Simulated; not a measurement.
This script for a run that restarts from a saved state of Ag₃SI, space group R3 with the program's Python interface holds a mistake.

`restart_ag3si.py`:
```python
"""Start a denser mesh for Ag3SI from a saved density."""

import dft as az
from ase import Atoms


def main() -> None:
    atoms = Atoms(
        ["Ag", "Ag", "Ag", "S", "I"],
        scaled_positions=[
            [0.53, 0.8895, 0.0175],
            [0.0175, 0.53, 0.8895],
            [0.8895, 0.0175, 0.53],
            [0.0319, 0.0319, 0.0319],
            [0.5, 0.5, 0.5],
        ],
        cell=[
            [3.441687, 1.987059, 2.810125],
            [-3.441687, 1.987059, 2.810125],
            [0.0, -3.974117, 2.810125],
        ],
        pbc=True,
    )
    system = az.Crystal.from_ase(atoms)

    model = (
        system.calculation()
        .functional("pbesol")
        .basis(10 * az.bohr)
        .kpoints(4)
        .occupations("fixed")
    )
    coarse = model.kpoints(*(2, 2, 2)).checkpoint(write="ground.run").run(threads=1, backend="cpu").report
    warm = model.kpoints(*(6, 6, 6)).checkpoint(read="ground.run").run(threads=1, backend="cpu").report
    cold = model.kpoints(*(6, 6, 6)).run(threads=1, backend="cpu").report
    for label, summary in (("coarse", coarse), ("fine, from the saved density", warm), ("fine, fresh start", cold)):
        print(f"{label:30s} F = {summary['free_energy_ev']:.5f} eV  iterations {summary['n_iterations']}")


if __name__ == "__main__":
    main()
```

```console
$ python restart_ag3si.py
Traceback (most recent call last):
  File "restart_ag3si.py", line 41, in <module>
    main()
    ~~~~^^
  File "restart_ag3si.py", line 29, in main
    .basis(10 * az.bohr)
     ~~~~~^^^^^^^^^^^^^^
  ...
dft.errors.InputError: .basis: cutoff is an energy (a number in eV, or e.g. 30 * az.Ry), got a length: Length(angstrom=5.291772109029999)
```
(Library frames cut from the traceback.)

Why does it end like this?

The fault: the cutoff is given as a length, not an energy. The correction:

`restart_ag3si.py`
```python
"""Start a denser mesh for Ag3SI from a saved density."""

import dft as az
from ase import Atoms


def main() -> None:
    atoms = Atoms(
        ["Ag", "Ag", "Ag", "S", "I"],
        scaled_positions=[
            [0.53, 0.8895, 0.0175],
            [0.0175, 0.53, 0.8895],
            [0.8895, 0.0175, 0.53],
            [0.0319, 0.0319, 0.0319],
            [0.5, 0.5, 0.5],
        ],
        cell=[
            [3.441687, 1.987059, 2.810125],
            [-3.441687, 1.987059, 2.810125],
            [0.0, -3.974117, 2.810125],
        ],
        pbc=True,
    )
    system = az.Crystal.from_ase(atoms)

    model = (
        system.calculation()
        .functional("pbesol")
        .basis(34 * az.Ry)
        .occupations("fixed")
    )
    coarse = model.kpoints(*(2, 2, 2)).checkpoint(write="ground.run").run(threads=1, backend="cpu").report
    warm = model.kpoints(*(6, 6, 6)).checkpoint(read="ground.run").run(threads=1, backend="cpu").report
    cold = model.kpoints(*(6, 6, 6)).run(threads=1, backend="cpu").report
    for label, summary in (("coarse", coarse), ("fine, from the saved density", warm), ("fine, fresh start", cold)):
        print(f"{label:30s} F = {summary['free_energy_ev']:.5f} eV  iterations {summary['n_iterations']}")


if __name__ == "__main__":
    main()
```

After the fix:

Output of `python restart_ag3si.py`:
```text
coarse                         F = -30883.85378 eV  iterations 7
fine, from the saved density   F = -30884.22618 eV  iterations 7
fine, fresh start              F = -30884.22618 eV  iterations 7
```

Notes:
- Total energies depend on the potentials; only differences at equal settings carry meaning. A total without «per atom» is that of the cell as typed.
- The structure is a deposited one; some such entries were measured under pressure or heat, so a shift against it needn't be the functional's error alone.
- Timing: 29 s on 1 thread of Intel(R) Xeon(R) Platinum 8259CL CPU @ 2.50GHz (Skylake/Cascade Lake), with other jobs on the host, peak memory 0.55 GiB.
